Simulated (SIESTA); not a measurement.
Crystal: TiAu.

```xyz
2
Lattice="3.2540 0.0000 0.0000 0.0000 3.2540 0.0000 0.0000 0.0000 3.2540" Properties=species:S:1:pos:R:3 pbc="T T T"
Au    0.0000    0.0000    0.0000
Ti    1.6270    1.6270    1.6270
```

Measurements of this composition are mostly on another form, of space group No. 51.

| Item | Value |
| --- | --- |
| Program | SIESTA 5.4.2 |
| Task | single point |
| Functional | PBE |
| Potentials or basis | PseudoDojo 0.4 standard (PBE files) |
| Basis | DZP (energy shift 0.002 Ry) |
| Grid cutoff | 800 Ry |
| Energy shift | 0.002 Ry |
| k mesh | 8 × 8 × 8 |
| Occupations | fermi-dirac, width 0.05 eV |
| Spin | no spin polarisation |

On this cell: pressure 1.3 GPa; largest force zero by symmetry; band gap on the k mesh none (metal or under the smearing width).

The same run follows on a disturbed copy (atoms moved at random, drawn with an rms of 0.05 Å):

```
Au Ti
1.0
     3.25400    0.00000    0.00000
     0.00000    3.25400    0.00000
     0.00000    0.00000    3.25400
Au Ti
1 1
Direct
  0.00425 0.98622 0.00739
  0.50773 0.50290 0.50176
```

**Question.** What changes?

**Answer.** The energy (extrapolated to zero smearing) moves by +2.7 meV/atom; pressure 1.5 GPa; largest force 0.180 eV/Å; band gap on the k mesh none (metal or under the smearing width).

Forces in eV/Å, atoms in the order of the input:
```
Au   0.035  0.167 -0.054
Ti  -0.034 -0.168  0.054
```

Stress tensor (GPa, compression positive):
```
 1.49  0.04  0.01
 0.04  1.45 -0.06
 0.01 -0.06  1.51
```

Caveats: semicore shells carry a single zeta, which can move pressures by several GPa and volumes by a few percent; the basis of atomic orbitals isn't converged, which shifts pressures, moduli and gaps.

Run times: of two timed runs behind this (PBE single point; inputs of 2 atoms), the shorter took 2.8 min of wall time and the longer 2.9 min, on one thread of Arm Neoverse N1. Launch command of the longer: `siesta < TiAu.fdf > TiAu.out 2>&1`. The hosts were shared, so the times are rough.
